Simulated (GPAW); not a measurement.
# TiRh3 (Pm-3m) in GPAW: convergence with smearing function

Aim: find how far smearing function must go before the results for TiRh3 settle, at PBE. This setting moves, with any that are tied to it; all else stays.

Program: GPAW 26.7.0. These are calculated values, not measurements. Logs are shortened: lines on timing, memory, paths and dates and some standing lists are left out, and cuts for length are marked. The log counts tension as positive stress, the text compression.

## Step 1: Starting point

It takes space group Pm-3m (No. 221, cubic). Conventional cell: a = 3.822 Å, b = 3.822 Å, c = 3.822 Å, α = 90.00°, β = 90.00°, γ = 90.00°. Rh (site symmetry 4/mmm) has 8 Rh at 2.70 Å and 4 Ti at 2.70 Å as nearest neighbours. Ti (site symmetry m-3m) is surrounded by 12 Rh at 2.70 Å.

## Step 2: With smearing function fermi-dirac

run.py reads:

```python
from ase.dft.bandgap import bandgap
from ase.io import read, write
from ase.units import GPa
from gpaw import GPAW, PW

atoms = read('TiRh3.xyz')

calc = GPAW(mode=PW(600),
            xc='PBE',
            kpts={'size': (5, 5, 5), 'gamma': True},
            occupations={'name': 'fermi-dirac', 'width': 0.1},
            nbands=50,
            convergence={'density': 1e-05, 'energy': 1e-05},
            maxiter=100,
            txt='gpaw.txt')
atoms.calc = calc
energy = atoms.get_potential_energy()
forces = atoms.get_forces()
stress = atoms.get_stress()
calc.write('gs.gpw')
write('result.traj', atoms)
print(f'Energy: {energy:.6f} eV')
print('Forces (eV/A):')
print(forces.round(4))
print('Stress (GPa):', (stress / GPa).round(3))
print('Fermi level:', round(calc.get_fermi_level(), 4), 'eV')
print(f'Gap: {bandgap(calc)[0]:.4f} eV, direct: {bandgap(calc, direct=True)[0]:.4f} eV')
```

TiRh3.xyz reads:

```xyz
4
Lattice="3.8220000000 0.0000000000 0.0000000000 0.0000000000 3.8220000000 0.0000000000 0.0000000000 0.0000000000 3.8220000000" Properties=species:S:1:pos:R:3 pbc="T T T"
Rh     1.9110000000      1.9110000000      0.0000000000
Rh     1.9110000000      0.0000000000      1.9110000000
Rh     0.0000000000      1.9110000000      1.9110000000
Ti     0.0000000000      0.0000000000      0.0000000000
```

Potentials or basis: GPAW PAW data sets (gpaw-data 1.2.1), pw.

Command:

```sh
OMP_NUM_THREADS=1 python run.py
```

Run time: 27 s. Hardware: 1 thread of Arm Neoverse V1, shared host; peak memory 0.19 GiB.

Results (log left out):

- Free energy: -31.1526 eV
- Pressure: 6.4 GPa
- Band gap on the k mesh: none (metal or under the smearing width)

## Step 3: With smearing function gaussian

run.py, as its differences from that of step 2:

```diff
@@ -10,3 +10,3 @@
             kpts={'size': (5, 5, 5), 'gamma': True},
-            occupations={'name': 'fermi-dirac', 'width': 0.1},
+            occupations={'name': 'methfessel-paxton', 'order': 0, 'width': 0.1},
             nbands=50,
```

TiRh3.xyz is that of step 2.

Potentials or basis: GPAW PAW data sets (gpaw-data 1.2.1), pw.

Command:

```sh
OMP_NUM_THREADS=1 python run.py
```

Run time: 25 s. Hardware: 1 thread of Arm Neoverse V1, shared host; peak memory 0.19 GiB.

It converged, with:

```yaml
Free_energy: -31.1029 eV
Pressure: 6.2 GPa
Band_gap_on_the_k_mesh: none (metal or under the smearing width)
```

## Step 4: With smearing function marzari-vanderbilt

run.py, as its differences from that of step 3:

```diff
@@ -10,3 +10,3 @@
             kpts={'size': (5, 5, 5), 'gamma': True},
-            occupations={'name': 'methfessel-paxton', 'order': 0, 'width': 0.1},
+            occupations={'name': 'marzari-vanderbilt', 'width': 0.1},
             nbands=50,
```

TiRh3.xyz is that of step 3.

Command:

```sh
OMP_NUM_THREADS=1 python run.py
```

It took 26 s on 1 thread of Arm Neoverse V1, shared host; peak memory 0.19 GiB.

It converged, with:

```
Free energy            : -31.0896 eV
Pressure               : 6.2 GPa
Band gap on the k mesh : none (metal or under the smearing width)
```

## Step 5: With smearing function methfessel-paxton

run.py, as its differences from that of step 4:

```diff
@@ -10,3 +10,3 @@
             kpts={'size': (5, 5, 5), 'gamma': True},
-            occupations={'name': 'marzari-vanderbilt', 'width': 0.1},
+            occupations={'name': 'methfessel-paxton', 'width': 0.1},
             nbands=50,
```

TiRh3.xyz is that of step 4.

Potentials or basis: GPAW PAW data sets (gpaw-data 1.2.1), pw.

Command:

```sh
OMP_NUM_THREADS=1 python run.py
```

gpaw.txt:

```text
__  _  _
 | _ |_)|_||  |
 |__||  | ||/\| - 26.7.0

Input parameters:
  mode=PW(ecut=600.0),
  convergence={'density': 1e-05, 'energy': 1e-05},
  kpts=MonkhorstPack(size=(5, 5, 5), gamma=True),
  maxiter=100,
  nbands=50,
  occupations=Occupations(name='methfessel-paxton', width=0.1),
  xc=XC(name='PBE')

Diagonalizing LCAO Hamiltonian
Converting LCAO to pw mode
   .--------.
  /|        |
 * |        |
 |Rh        |
 | |  Rh    |
 | .--------.
 |/    Rh  /
 Ti-------*

Atoms  # Å, Bohr magnetons
|   | symbol |        x |        y |        z |    initial magnetic moments |
|---|--------|----------|----------|----------|-----------------------------|
| 0 |     Rh | 1.911000 | 1.911000 | 0.000000 | ( 0.0000,  0.0000,  0.0000) |
| 1 |     Rh | 1.911000 | 0.000000 | 1.911000 | ( 0.0000,  0.0000,  0.0000) |
| 2 |     Rh | 0.000000 | 1.911000 | 1.911000 | ( 0.0000,  0.0000,  0.0000) |
| 3 |     Ti | 0.000000 | 0.000000 | 0.000000 | ( 0.0000,  0.0000,  0.0000) |

Unit cell  # Å
| periodic |        x |        y |        z |  lengths |    angles |
|----------|----------|----------|----------|----------|-----------|
|      yes | 3.822000 | 0.000000 | 0.000000 | 3.822000 | 90.000000 |
|      yes | 0.000000 | 3.822000 | 0.000000 | 3.822000 | 90.000000 |
|      yes | 0.000000 | 0.000000 | 3.822000 | 3.822000 | 90.000000 |

Number of symmetries: 48
Symmetry operations  # r_c * U_cc + t_c -> r_c
|    | kind |            matrix            |
|----|------|------------------------------|
|  0 |  E   |  1, 0, 0,  0, 1, 0,  0, 0, 1 |
|  1 |  σ   |  1, 0, 0,  0, 1, 0,  0, 0,-1 |
|  2 |  σ   |  1, 0, 0,  0, 0, 1,  0, 1, 0 |
|  3 |  C4  |  1, 0, 0,  0, 0, 1,  0,-1, 0 |
|  4 |  C4  |  1, 0, 0,  0, 0,-1,  0, 1, 0 |
|  5 |  σ   |  1, 0, 0,  0, 0,-1,  0,-1, 0 |
|  6 |  σ   |  1, 0, 0,  0,-1, 0,  0, 0, 1 |
|  7 |  C2  |  1, 0, 0,  0,-1, 0,  0, 0,-1 |
|  8 |  σ   |  0, 1, 0,  1, 0, 0,  0, 0, 1 |
|  9 |  C2  |  0, 1, 0,  1, 0, 0,  0, 0,-1 |
| 10 |  C3  |  0, 1, 0,  0, 0, 1,  1, 0, 0 |
| 11 |  S6  |  0, 1, 0,  0, 0, 1, -1, 0, 0 |
| 12 |  S6  |  0, 1, 0,  0, 0,-1,  1, 0, 0 |
| 13 |  C3  |  0, 1, 0,  0, 0,-1, -1, 0, 0 |
| 14 |  C4  |  0, 1, 0, -1, 0, 0,  0, 0, 1 |
| 15 |  S4  |  0, 1, 0, -1, 0, 0,  0, 0,-1 |
| 16 |  C3  |  0, 0, 1,  1, 0, 0,  0, 1, 0 |
| 17 |  S6  |  0, 0, 1,  1, 0, 0,  0,-1, 0 |
| 18 |  σ   |  0, 0, 1,  0, 1, 0,  1, 0, 0 |
| 19 |  C4  |  0, 0, 1,  0, 1, 0, -1, 0, 0 |
| 20 |  C2  |  0, 0, 1,  0,-1, 0,  1, 0, 0 |
| 21 |  S4  |  0, 0, 1,  0,-1, 0, -1, 0, 0 |
| 22 |  S6  |  0, 0, 1, -1, 0, 0,  0, 1, 0 |
| 23 |  C3  |  0, 0, 1, -1, 0, 0,  0,-1, 0 |
| 24 |  S6  |  0, 0,-1,  1, 0, 0,  0, 1, 0 |
| 25 |  C3  |  0, 0,-1,  1, 0, 0,  0,-1, 0 |
| 26 |  C4  |  0, 0,-1,  0, 1, 0,  1, 0, 0 |
| 27 |  σ   |  0, 0,-1,  0, 1, 0, -1, 0, 0 |
| 28 |  S4  |  0, 0,-1,  0,-1, 0,  1, 0, 0 |
| 29 |  C2  |  0, 0,-1,  0,-1, 0, -1, 0, 0 |
| 30 |  C3  |  0, 0,-1, -1, 0, 0,  0, 1, 0 |
| 31 |  S6  |  0, 0,-1, -1, 0, 0,  0,-1, 0 |
| 32 |  C4  |  0,-1, 0,  1, 0, 0,  0, 0, 1 |
| 33 |  S4  |  0,-1, 0,  1, 0, 0,  0, 0,-1 |
| 34 |  S6  |  0,-1, 0,  0, 0, 1,  1, 0, 0 |
| 35 |  C3  |  0,-1, 0,  0, 0, 1, -1, 0, 0 |
| 36 |  C3  |  0,-1, 0,  0, 0,-1,  1, 0, 0 |
| 37 |  S6  |  0,-1, 0,  0, 0,-1, -1, 0, 0 |
| 38 |  σ   |  0,-1, 0, -1, 0, 0,  0, 0, 1 |
| 39 |  C2  |  0,-1, 0, -1, 0, 0,  0, 0,-1 |
| 40 |  σ   | -1, 0, 0,  0, 1, 0,  0, 0, 1 |
| 41 |  C2  | -1, 0, 0,  0, 1, 0,  0, 0,-1 |
| 42 |  C2  | -1, 0, 0,  0, 0, 1,  0, 1, 0 |
| 43 |  S4  | -1, 0, 0,  0, 0, 1,  0,-1, 0 |
| 44 |  S4  | -1, 0, 0,  0, 0,-1,  0, 1, 0 |
| 45 |  C2  | -1, 0, 0,  0, 0,-1,  0,-1, 0 |
| 46 |  C2  | -1, 0, 0,  0,-1, 0,  0, 0, 1 |
| 47 |  i   | -1, 0, 0,  0,-1, 0,  0, 0,-1 |

BZ-sampling:
  Number of BZ points: 125
  Number of IBZ points: 10

  Monkhorst-Pack size: [5, 5, 5]
  Monkhorst-Pack shift: [0, 0, 0]

K-points  # in reciprocal-cell coordinates
|   |                                coordinates |     weight |
|---|--------------------------------------------|------------|
| 0 | (  0.00000000,   0.00000000,   0.00000000) | 0.00800000 |
| 1 | (  0.20000000,   0.00000000,   0.00000000) | 0.04800000 |
| 2 | (  0.20000000,   0.20000000,   0.00000000) | 0.09600000 |
| 3 | (  0.20000000,   0.20000000,   0.20000000) | 0.06400000 |
| 4 | (  0.40000000,   0.00000000,   0.00000000) | 0.04800000 |
| 5 | (  0.40000000,   0.20000000,   0.00000000) | 0.19200000 |
| 6 | (  0.40000000,   0.20000000,   0.20000000) | 0.19200000 |
| 7 | (  0.40000000,   0.40000000,   0.00000000) | 0.09600000 |
| 8 | (  0.40000000,   0.40000000,   0.20000000) | 0.19200000 |
| 9 | (  0.40000000,   0.40000000,   0.40000000) | 0.06400000 |

Plane wave coefficients: 1876
Cutoff: 600.0 eV

Spin-components: 1 (collinear spins)
Bands:           50
Projectors:      24
Spin-degeneracy: 2
Datatype:        complex128

Parallelization:
  kpt:    1
  domain: 1
  band:   1

Density:
  Valence electrons: 57.0
  Components: 1
  Grid points: [24 24 24]
  Charge: 0.0  # |e|

Potential:
  Grid points: [24 24 24]

species:
  Rh:
    name:    Rhodium
    Z:       45.0
    valence: 15
    core:    30
    charge:  0.0  # [|e|]
    compensation charges:
      type: gauss
      rc: 0.38  # [Å]
      lmax: 2
    cutoffs:
      filter: 2.48  # [Å]
      core: 2.35  # [Å]
    projectors
    | kind |    occ | energy [eV] | rcut [Å] |
    |------|--------|-------------|----------|
    |   5s |  1.000 |      -4.297 |    1.270 |
    |   4p |  6.000 |     -50.429 |    1.381 |
    |   5p |  0.000 |      -0.852 |    1.381 |
    |   4d |  8.000 |      -5.942 |    1.244 |
    |    s |        |      22.915 |    1.270 |
    |    d |        |      21.270 |    1.244 |

    Using partial waves for Rh as LCAO basis

  Ti:
    name:    Titanium
    Z:       22.0
    valence: 12
    core:    10
    charge:  0.0  # [|e|]
    compensation charges:
      type: gauss
      rc: 0.38  # [Å]
      lmax: 2
    cutoffs:
      filter: 2.23  # [Å]
      core: 1.02  # [Å]
    projectors
    | kind |    occ | energy [eV] | rcut [Å] |
    |------|--------|-------------|----------|
    |   3s |  2.000 |     -62.623 |    1.270 |
    |   4s |  2.000 |      -4.466 |    1.270 |
    |   3p |  6.000 |     -38.862 |    1.058 |
    |   4p |  0.000 |      -1.466 |    1.058 |
    |   3d |  2.000 |      -4.258 |    1.058 |
    |    d |        |      22.953 |    1.058 |

    Using partial waves for Ti as LCAO basis

Reference energy: -413627.955282  # eV

eigensolver:
  PPCG
  Converge bands: occupied
  niter=2

density mixing:
  MSR1-Mixer
  Pratt-step length: 0.05
  Maximum mixing coefficient: 0.75
  Old densities: 10
  SVD Regularization: 0.005
  Good broyden scale: 1.0
  Trust region scale: 1.0
  Backstep threshold: 4.0
  History deletion threshold: 6.0
  Fourier metric: weight=20.0, sigma=0.015

occupation numbers:
  Methfessel-Paxton:
    width: 0.1000  # eV
    order: 0

poisson solver:
  ecut: 4800.0  # eV

xc functional:
  name: PBE with 2 nearest neighbor stencil

convergence criteria:
- Maximum integral of absolute [dens]ity change: 1e-05 electrons / valence electron
- Maximum [total energy] change in last 3 cyles: 1e-05 eV / valence electron
- Maximum integral of absolute [eigenst]ate change: 4e-08 eV^2 / valence electron
maximum number of iterations: 100

SCF iterations
|iter     | |      energy | eigst |  dens |
|---------|-|-------------|-------|-------|
|iter:   1| |  -33.874798 | +0.33 |       |
|iter:   2| |  -33.018281 | -1.70 | -1.04 |
|iter:   3| |  -31.406889 | -1.54 | -1.13 |
|iter:   4| |  -31.123739 | -2.10 | -1.44 |
|iter:   5| |  -31.093818 | -2.87 | -2.05 |
|iter:   6| |  -31.090796 | -2.67 | -2.31 |
|iter:   7| |  -31.090889 | -4.15 | -3.24 |
|iter:   8| |  -31.090996c| -4.84 | -3.59 |
|iter:   9| |  -31.091028c| -5.69 | -3.84 |
|iter:  10| |  -31.091038c| -6.55 | -4.44 |
|iter:  11| |  -31.091037c| -7.40c| -5.42c|

Converged in 11 steps
Energy contributions relative to reference atoms: (reference = -413627.955282)

Energy contributions:
  Kinetic:          -2.050498
  Coulomb:          -6.132738
  Zero:             -0.027763
  External:          0.000000
  Xc:              -22.868164
  Entropy:          -0.023748
  Spinorbit:         0.000000
  ----------------------------
  Free energy:     -31.102911
  Extrapolated:    -31.091037

dipole moment: (-23.767195, -23.767195, -23.767195)  # |e|*Ang

Fermi level: 11.239
Eigenvalues  # (at kpt = [0.000, 0.000, 0.000])
| band index |      eig [eV] | occ [0-2] |
|------------|---------------|-----------|
|          0 |       -45.704 |     2.000 |
|        ... |               |           |
|         17 |         6.171 |     2.000 |
|         18 |         6.171 |     2.000 |
|         19 |         6.171 |     2.000 |
|         20 |         9.152 |     2.000 |
|         21 |         9.152 |     2.000 |
|         22 |         9.152 |     2.000 |
|         23 |        11.008 |     1.999 |
|         24 |        11.008 |     1.999 |
|         25 |        12.005 |     0.000 |
|         26 |        12.525 |     0.000 |
|         27 |        12.525 |     0.000 |
|         28 |        12.525 |     0.000 |
|         29 |        13.882 |     0.000 |
|         30 |        13.882 |     0.000 |
|         31 |        14.529 |     0.000 |
|         32 |        14.529 |     0.000 |
|        ... |               |           |
|         49 |        33.434 |     0.000 |

No gap
No difference between direct/indirect transitions

Forces  # eV/Ang
|        x |        y |        z |
|----------|----------|----------|
| -0.00000 |  0.00000 | -0.00000 |  # Rh   0
| -0.00000 | -0.00000 |  0.00000 |  # Rh   1
| -0.00000 | -0.00000 |  0.00000 |  # Rh   2
|  0.00000 | -0.00000 |  0.00000 |  # Ti   3

Stress tensor  # eV/Ang^3
|         x |         y |         z |
|-----------|-----------|-----------|
| -0.038681 | -0.000000 |  0.000000 |
| -0.000000 | -0.038681 |  0.000000 |
|  0.000000 |  0.000000 | -0.038681 |

# Writing to gs.gpw (mode='')
```

Run time: 25 s. Hardware: 1 thread of Arm Neoverse V1, shared host; peak memory 0.19 GiB.

Results:

- Free energy: -31.1029 eV
- Pressure: 6.2 GPa
- Band gap on the k mesh: none (metal or under the smearing width)

## Step 6: With smearing function tetrahedron-method

run.py, as its differences from that of step 5:

```diff
@@ -10,3 +10,3 @@
             kpts={'size': (5, 5, 5), 'gamma': True},
-            occupations={'name': 'methfessel-paxton', 'width': 0.1},
+            occupations={'name': 'tetrahedron-method'},
             nbands=50,
```

TiRh3.xyz is that of step 5.

Potentials or basis: GPAW PAW data sets (gpaw-data 1.2.1), pw.

Command:

```sh
OMP_NUM_THREADS=1 python run.py
```

Wall time 3.3 min (1 thread of Arm Neoverse V1, shared host); peak memory 0.19 GiB.

The calculation stopped without meeting its thresholds.

## Step 7: With smearing function improved-tetrahedron-method

run.py, as its differences from that of step 6:

```diff
@@ -10,3 +10,3 @@
             kpts={'size': (5, 5, 5), 'gamma': True},
-            occupations={'name': 'tetrahedron-method'},
+            occupations={'name': 'improved-tetrahedron-method'},
             nbands=50,
```

TiRh3.xyz is that of step 6.

Command:

```sh
OMP_NUM_THREADS=1 python run.py
```

Wall time 3.3 min (1 thread of Arm Neoverse V1, shared host); peak memory 0.19 GiB.

No converged result was reached.

## Step 8: Summary

| smearing function | energy less the tightest run, at zero smearing (meV/atom) | pressure (GPa) | SCF cycles | CPU time (s) | peak memory (GiB) |
| --- | --- | --- | --- | --- | --- |
| fermi-dirac | -1.80 | 6.40 | 12 | 27 | 0.19 |
| gaussian | 0.00 | 6.20 | 11 | 25 | 0.19 |
| marzari-vanderbilt | 0.35 | 6.16 | 12 | 26 | 0.19 |
| methfessel-paxton | 0.00 | 6.20 | 11 | 25 | 0.19 |
| tetrahedron-method | not converged | - | - | - | - |
| improved-tetrahedron-method | not converged | - | - | - | - |

Against the tightest run, the energy stays within 1 meV/atom from gaussian on; the pressure stays within 0.1 GPa from gaussian on. Narrower smearing needs a denser k mesh, so at a fixed mesh the narrowest width isn't the most accurate. The tightest run that finished is the yardstick and may itself not be fully converged.
